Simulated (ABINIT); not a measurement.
# In2Pt (Damiaoite) (Fm-3m) in ABINIT: convergence with smearing width

Aim: find how far smearing width must go before the results for In2Pt (Damiaoite) settle, at PBE. This setting moves, with any that are tied to it; all else stays.

Everything below comes from runs of ABINIT 10.8.3 (patched build). Logs are shortened: lines on timing, memory, paths and dates and some standing lists are left out, and cuts for length are marked. The log counts tension as positive stress, the text compression.

## 1. Starting point

Symmetry: Fm-3m, No. 225, cubic system. The conventional cell has a = 6.364 Å, b = 6.364 Å, c = 6.364 Å, α = 90.00°, β = 90.00°, γ = 90.00°. Pt (site symmetry m-3m) is surrounded by 8 In at 2.76 Å. Around In (site symmetry -43m) lie 4 Pt at 2.76 Å.

## 2. With smearing width 0.272 eV

Contents of run.abi:

```
# Pseudopotentials
pp_dirpath "./"
pseudos "Pt.LDA_PW-JTH.xml, In.LDA_PW-JTH.xml"

# Structure
acell 3*1.0
rprim
     0.0000000000     6.0131085286     6.0131085286
     6.0131085286     0.0000000000     6.0131085286
     6.0131085286     6.0131085286     0.0000000000
ntypat 2
znucl 78 49
natom 3
typat 1 2 2
xred
     0.0000000000     0.0000000000     0.0000000000
     0.7500000000     0.7500000000     0.7500000000
     0.2500000000     0.2500000000     0.2500000000

# Plane-wave basis
ecut 22.0
pawecutdg 44.0
pawxcdev 0

# k points
kptopt 1
ngkpt 7 7 7
nshiftk 1
shiftk 0.0 0.0 0.0

# Exchange and correlation
ixc 11

# Bands and occupations
nband 22
occopt 6
tsmear 0.272 eV

# SCF cycle
nstep 100
tolvrs 1.0e-9

# Output
iomode 3
prtwf 0
prtden 0
prteig 0
prtebands 0
enunit 1
```

Potentials or basis: JTH PAW LDA v2.0.

Started as:

```sh
$ abinit run.abi > log 2>&1
```

It took 50 s on 1 thread of Arm Neoverse V2, shared host; peak memory 0.15 GiB.

It converged, with:

```yaml
Free_energy: -3895.9611 eV
Pressure: 5.2 GPa
Band_gap_on_the_k_mesh: none (metal or under the smearing width)
Valence_electrons_inside_the_program's_atomic_spheres: Pt 8.72; In 11.21
```

## 3. With smearing width 0.2 eV

run.abi, as its differences from that of step 2:

```diff
@@ -36,3 +36,3 @@
 occopt 6
-tsmear 0.272 eV
+tsmear 0.2 eV
```

Potentials or basis: JTH PAW LDA v2.0.

Started as:

```sh
$ abinit run.abi > log 2>&1
```

Wall time 50 s (1 thread of Arm Neoverse V2, shared host); peak memory 0.15 GiB.

The run converged. Its results:

```
Free energy                                           : -3895.9593 eV
Pressure                                              : 5.3 GPa
Band gap on the k mesh                                : none (metal or under the smearing width)
Valence electrons inside the program's atomic spheres : Pt 8.73; In 11.21
```

## 4. With smearing width 0.136 eV

run.abi, as its differences from that of step 3:

```diff
@@ -36,3 +36,3 @@
 occopt 6
-tsmear 0.2 eV
+tsmear 0.136 eV
```

Started as:

```sh
$ abinit run.abi > log 2>&1
```

Wall time 47 s (1 thread of Arm Neoverse V2, shared host); peak memory 0.15 GiB.

Results (log left out):

* Free energy: -3895.9586 eV
* Pressure: 5.3 GPa
* Band gap on the k mesh: none (metal or under the smearing width)
* Valence electrons inside the program's atomic spheres: Pt 8.73; In 11.21

## 5. With smearing width 0.1 eV

run.abi, as its differences from that of step 4:

```diff
@@ -36,3 +36,3 @@
 occopt 6
-tsmear 0.136 eV
+tsmear 0.1 eV
```

Started as:

```sh
$ abinit run.abi > log 2>&1
```

Run time: 48 s. Hardware: 1 thread of Arm Neoverse V2, shared host; peak memory 0.15 GiB.

Results (log left out):

| Item | Value |
| --- | --- |
| Free energy | -3895.9586 eV |
| Pressure | 5.4 GPa |
| Band gap on the k mesh | none (metal or under the smearing width) |
| Valence electrons inside the program's atomic spheres | Pt 8.73; In 11.21 |

## 6. With smearing width 0.05 eV

run.abi, as its differences from that of step 5:

```diff
@@ -36,3 +36,3 @@
 occopt 6
-tsmear 0.1 eV
+tsmear 0.05 eV
```

Potentials or basis: JTH PAW LDA v2.0.

Started as:

```sh
$ abinit run.abi > log 2>&1
```

Run time: 45 s. Hardware: 1 thread of Arm Neoverse V2, shared host; peak memory 0.15 GiB.

Results (log left out):

```
Free energy                                           : -3895.9579 eV
Pressure                                              : 5.3 GPa
Band gap on the k mesh                                : none (metal or under the smearing width)
Valence electrons inside the program's atomic spheres : Pt 8.73; In 11.21
```

## 7. With smearing width 0.025 eV

run.abi, as its differences from that of step 6:

```diff
@@ -36,3 +36,3 @@
 occopt 6
-tsmear 0.05 eV
+tsmear 0.025 eV
```

Started as:

```sh
$ abinit run.abi > log 2>&1
```

Wall time 47 s (1 thread of Arm Neoverse V2, shared host); peak memory 0.15 GiB.

It converged, with:

| Property | Result |
| --- | --- |
| Free energy | -3895.9573 eV |
| Pressure | 5.3 GPa |
| Band gap on the k mesh | none (metal or under the smearing width) |
| Valence electrons inside the program's atomic spheres | Pt 8.73; In 11.21 |

## 8. With smearing width 0.01 eV

run.abi, as its differences from that of step 7:

```diff
@@ -36,3 +36,3 @@
 occopt 6
-tsmear 0.025 eV
+tsmear 0.01 eV
```

Potentials or basis: JTH PAW LDA v2.0.

Started as:

```sh
$ abinit run.abi > log 2>&1
```

run.abo:

```text
.Version 10.8.3 of ABINIT
 Symmetries : space group Fm -3 m (#225); Bravais cF (face-center cubic)
================================================================================
 Values of the parameters that define the memory need of the present run
     intxc =       0    ionmov =       0      iscf =      17    lmnmax =      18
     lnmax =       6     mgfft =      36  mpssoang =       3    mqgrid =    3001
     natom =       3  nloc_mem =       2    nspden =       1   nspinor =       1
    nsppol =       1      nsym =      48    n1xccc =       1    ntypat =       2
    occopt =       6   xclevel =       2
       mpw =        2156          nfft =       46656          nkpt =          20
 PAW method is used; the additional fine FFT grid is defined by:
   mgfftf=        54    nfftf =    157464
================================================================================
================================================================================

--------------------------------------------------------------------------------
------------- Echo of variables that govern the present computation ------------
--------------------------------------------------------------------------------
 -outvars: echo values of preprocessed input variables --------
            acell      1.0000000000E+00  1.0000000000E+00  1.0000000000E+00 Bohr
              amu      1.95080000E+02  1.14820000E+02
             ecut      2.20000000E+01 Hartree
           enunit           1
              ixc          11
         kptrlatt        7    0    0      0    7    0      0    0    7
          kptrlen      5.95267374E+01
            natom           3
            nband          22
            ngfft          36      36      36
          ngfftdg          54      54      54
             nkpt          20
            nstep         100
             nsym          48
           ntypat           2
           occopt           6
        pawecutdg      4.40000000E+01 Hartree
         pawxcdev           0
           prtden           0
        prtebands           0
           prteig           0
            prtwf           0
            rprim      0.0000000000E+00  6.0131085286E+00  6.0131085286E+00
                       6.0131085286E+00  0.0000000000E+00  6.0131085286E+00
                       6.0131085286E+00  6.0131085286E+00  0.0000000000E+00
          spgroup         225
           tolvrs      1.00000000E-09
           tsmear      3.67493222E-04 Hartree
            typat      1  2  2
           useylm           1
           xangst      0.0000000000E+00  0.0000000000E+00  0.0000000000E+00
                       4.7729999968E+00  4.7729999968E+00  4.7729999968E+00
                       1.5909999989E+00  1.5909999989E+00  1.5909999989E+00
            xcart      0.0000000000E+00  0.0000000000E+00  0.0000000000E+00
                       9.0196627929E+00  9.0196627929E+00  9.0196627929E+00
                       3.0065542643E+00  3.0065542643E+00  3.0065542643E+00
             xred      0.0000000000E+00  0.0000000000E+00  0.0000000000E+00
                       7.5000000000E-01  7.5000000000E-01  7.5000000000E-01
                       2.5000000000E-01  2.5000000000E-01  2.5000000000E-01
            znucl       78.00000   49.00000

================================================================================

[... 143 lines left out ...]
    3      1.59099999893144     1.59099999893144     1.59099999893144

 cartesian forces (hartree/bohr) at end:
    1      0.00000000000000    -0.00000000000000     0.00000000000000
    2     -0.00000000000000     0.00000000000000     0.00000000000000
    3     -0.00000000000000     0.00000000000000    -0.00000000000000
 frms,max,avg= 1.3020391E-30 2.6821107E-30   0.000E+00  0.000E+00  0.000E+00 h/b

 cartesian forces (eV/Angstrom) at end:
    1      0.00000000000000    -0.00000000000000     0.00000000000000
    2     -0.00000000000000     0.00000000000000     0.00000000000000
    3     -0.00000000000000     0.00000000000000    -0.00000000000000
 frms,max,avg= 6.6953545E-29 1.3791968E-28   0.000E+00  0.000E+00  0.000E+00 e/A
 length scales=  1.000000000000  1.000000000000  1.000000000000 bohr
              =  0.529177210544  0.529177210544  0.529177210544 angstroms
 Fermi (or HOMO) energy (eV) =   6.99617   Average Vxc (eV)= -10.80808
 Eigenvalues (   eV  ) for nkpt=  20  k points:
 kpt#   1, nband= 22, wtk=  0.00292, kpt=  0.0000  0.0000  0.0000 (reduced coord)
  -7.81663   -7.81663   -7.63038   -7.63038   -7.63038   -7.30458   -7.30458   -7.30458
  -7.07077   -7.07077   -2.99782    2.71088    2.71088    2.71088    4.08027    4.08027
   8.01957   11.40167   11.40167   11.41336   11.73428   11.73428
 prteigrs : prtvol=0 or 1, do not print more k-points.

--- !EnergyTerms
iteration_state     : {dtset: 1, }
comment             : Components of total free energy in Hartree
kinetic             :  3.57423237701203E+01
hartree             :  4.19297163345769E+01
xc                  : -1.80059153865256E+01
Ewald energy        : -1.16142341131387E+02
psp_core            :  6.65274743593021E+00
local_psp           : -1.19243439917455E+02
PAW spherical_terms :  2.58931494367799E+01
internal            : -1.43173759457960E+02
'-kT*entropy'       : -9.14764301909882E-06
total_energy        : -1.43173768605603E+02
total_energy_eV     : -3.89595671781978E+03
...

--- !EnergyTermsDC
iteration_state     : {dtset: 1, }
comment             : '"Double-counting" decomposition of free energy'
band_energy         : -3.63032024747289E+00
Ewald energy        : -1.16142341131387E+02
psp_core            :  6.65274743593021E+00
xc_dc               : -4.71169787232702E+01
PAW spherical_terms :  1.70631272959141E+01
internal            : -1.43173765370286E+02
'-kT*entropy'       : -9.14764301909882E-06
total_energy_dc     : -1.43173774517929E+02
total_energy_dc_eV  : -3.89595687870235E+03
...

--- !EnergyTermsWithPAWCore
iteration_state     : {dtset: 1, }
comment             : 'Components of total free energy, including PAW core contributions'
Total energy        : -3.01770547242990E+04
Total energy DC     : -3.01770547302113E+04
Total energy (eV)   : -8.21159491869005E+05
Total energy DC (eV): -8.21159492029887E+05
...

 Cartesian components of stress tensor (hartree/bohr^3)
  sigma(1 1)= -1.81666323E-04  sigma(3 2)=  0.00000000E+00
  sigma(2 2)= -1.81666323E-04  sigma(3 1)=  0.00000000E+00
  sigma(3 3)= -1.81666323E-04  sigma(2 1)=  0.00000000E+00

-Cartesian components of stress tensor (GPa)         [Pressure=  5.3448E+00 GPa]
- sigma(1 1)= -5.34480775E+00  sigma(3 2)=  0.00000000E+00
- sigma(2 2)= -5.34480775E+00  sigma(3 1)=  0.00000000E+00
- sigma(3 3)= -5.34480775E+00  sigma(2 1)=  0.00000000E+00

== END DATASET(S) ==============================================================
================================================================================

 -outvars: echo values of variables after computation  --------
            acell      1.0000000000E+00  1.0000000000E+00  1.0000000000E+00 Bohr
           etotal     -1.4317377452E+02
            fcart      2.6821107376E-30 -1.0495215930E-30  1.0495215930E-30
                      -1.8658161653E-30  6.9968106199E-31  0.0000000000E+00
                      -8.1629457233E-31  3.4984053100E-31 -1.0495215930E-30
            rprim      0.0000000000E+00  6.0131085286E+00  6.0131085286E+00
                       6.0131085286E+00  0.0000000000E+00  6.0131085286E+00
                       6.0131085286E+00  6.0131085286E+00  0.0000000000E+00
           strten     -1.8166632296E-04 -1.8166632296E-04 -1.8166632296E-04
                       0.0000000000E+00  0.0000000000E+00  0.0000000000E+00
           xangst      0.0000000000E+00  0.0000000000E+00  0.0000000000E+00
                       4.7729999968E+00  4.7729999968E+00  4.7729999968E+00
                       1.5909999989E+00  1.5909999989E+00  1.5909999989E+00
             xred      0.0000000000E+00  0.0000000000E+00  0.0000000000E+00
                       7.5000000000E-01  7.5000000000E-01  7.5000000000E-01
                       2.5000000000E-01  2.5000000000E-01  2.5000000000E-01
 Calculation completed.
```

It took 48 s on 1 thread of Arm Neoverse V2, shared host; peak memory 0.15 GiB.

Results:

```yaml
Free_energy: -3895.9569 eV
Pressure: 5.3 GPa
Band_gap_on_the_k_mesh: none (metal or under the smearing width)
Valence_electrons_inside_the_program's_atomic_spheres: Pt 8.73; In 11.21
```

## 9. Summary

```csv
smearing width,energy less the tightest run (meV/atom),pressure (GPa),SCF cycles,CPU time (s),peak memory (GiB)
0.272 eV,-1.39,5.22,19,50,0.15
0.2 eV,-0.79,5.28,19,50,0.15
0.136 eV,-0.56,5.34,18,47,0.15
0.1 eV,-0.59,5.36,18,48,0.15
0.05 eV,-0.33,5.34,17,45,0.15
0.025 eV,-0.12,5.34,18,47,0.15
0.01 eV,0.00,5.34,18,48,0.15
```

Against the tightest run, the energy stays within 1 meV/atom from 0.2 eV on; the pressure stays within 0.1 GPa from 0.2 eV on. Narrower smearing needs a denser k mesh, so at a fixed mesh the narrowest width isn't the most accurate. The tightest run that finished is the yardstick and may itself not be fully converged.

Caveats: the PAW data sets were made with another functional, which shifts forces and pressure a little.
